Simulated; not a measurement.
The system is YbSe.

```
Yb Se
1.0
     0.00000    2.93350    2.93350
     2.93350    0.00000    2.93350
     2.93350    2.93350    0.00000
Yb Se
1 1
Direct
  0.00000 0.00000 0.00000
  0.50000 0.50000 0.50000
```

Base run:

* Program: an electronic-structure code
* Functional: PBEsol
* Potentials or basis: built-in PAW
* Cutoff: 420 eV
* Density cutoff: 1680 eV
* k mesh: 8 × 8 × 8
* Occupations: fermi-dirac, width 0.05 eV
* Spin: collinear spin, ferromagnetic start
* Starting moments: [1.0, 0.0] μB
* Hubbard terms: Yb f U = 3 eV

Its results: band gap on the k mesh 0.10 eV, indirect (least direct gap 0.35 eV); pressure -1.6 GPa; net moment 0.00 μB per cell.

Problem. After a change of settings the same cell gave: band gap on the k mesh 1.16 eV, indirect (least direct gap 1.89 eV); pressure -0.1 GPa; net moment 0.00 μB per cell. Which change was it?
A. functional from PBEsol to r2SCAN; cutoff from 420 eV to 500 eV; density cutoff from 1680 eV to 2000 eV; hubbard terms from Yb f U = 3 eV to none; hubbard projectors from ortho-atomic (the default) to none
B. hubbard terms from Yb f U = 3 eV to Yb f U = 8 eV
C. hubbard terms from Yb f U = 3 eV to none; hubbard projectors from ortho-atomic (the default) to none
D. hubbard terms from Yb f U = 3 eV to Yb f U = 4 eV

Solution. B.

Caveats: the magnetic or orbital state may not be the lowest; spin-orbit coupling is left out, which moves the levels of the heavy elements; the PAW data sets come from PBE, with cores solved anew for the run's functional, which leaves a small shift of forces and pressure.

Not every run made on this cell is shown here.

Cost: 10 timed runs behind this (inputs of 2 atoms) took 6 to 46 s of wall time each (median 28 s), on 2 threads of Arm Neoverse V2 or Intel Xeon Platinum 8375C (Ice Lake). Of these: r2SCAN band structure, 20 s. Launch command: `dft run input.yaml --threads 2 --pin off --max-ram 5632MiB --backend cpu --events-out ev --progress --plain --runs-dir out`. The hosts were shared with other jobs. The program was a development build.
